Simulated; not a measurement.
# Li₉Al₄: reading a single point

```
CELL_PARAMETERS angstrom
9.50023 2.26210 0.00000
9.50023 -2.26210 0.00000
1.42779 0.00000 -5.25874
ATOMIC_POSITIONS crystal
Al 0.84970 0.84970 0.21378
Al 0.15030 0.15030 0.78622
Al 0.38538 0.38538 0.93571
Al 0.61462 0.61462 0.06429
Li 0.00000 0.00000 0.00000
Li 0.91440 0.91440 0.64100
Li 0.08560 0.08560 0.35900
Li 0.23302 0.23302 0.15690
Li 0.76698 0.76698 0.84310
Li 0.30810 0.30810 0.52350
Li 0.69190 0.69190 0.47650
Li 0.45656 0.45656 0.32550
Li 0.54344 0.54344 0.67450
```

Level: r2SCAN, no spin polarisation; 500 eV; 5×5×4 Γ-centred mesh; cold occupations (width 0.0124 eV); the program, fixed geometry.

**Question.** Is there a gap?

**Answer.** It is a metal, with about 3.1 states/eV a cell as the mean within 0.25 eV of the Fermi level, mostly Al p (65 %) and Li s (17 %).

**Question.** Are the atoms at rest?

**Answer.** Nearly at rest: the largest force is 0.043 eV/Å.

**Question.** What is the formation energy?

**Answer.** -0.15 eV an atom against the elements' usual phases (free molecules for gases, crystals otherwise, with no correction for O₂ or N₂), so it is bound against them; other compounds may still compete. Relaxing would lower it.

**Question.** What does the stress say?

**Answer.** The pressure is -1.2 GPa (compression positive), so with the atoms held at these fractions the cell would first shrink.

Origin: a database entry at a rescaled volume.

The run behind this (13 atoms in its input) took 85 s of wall time on one thread (processor not recorded). The program was a development build.
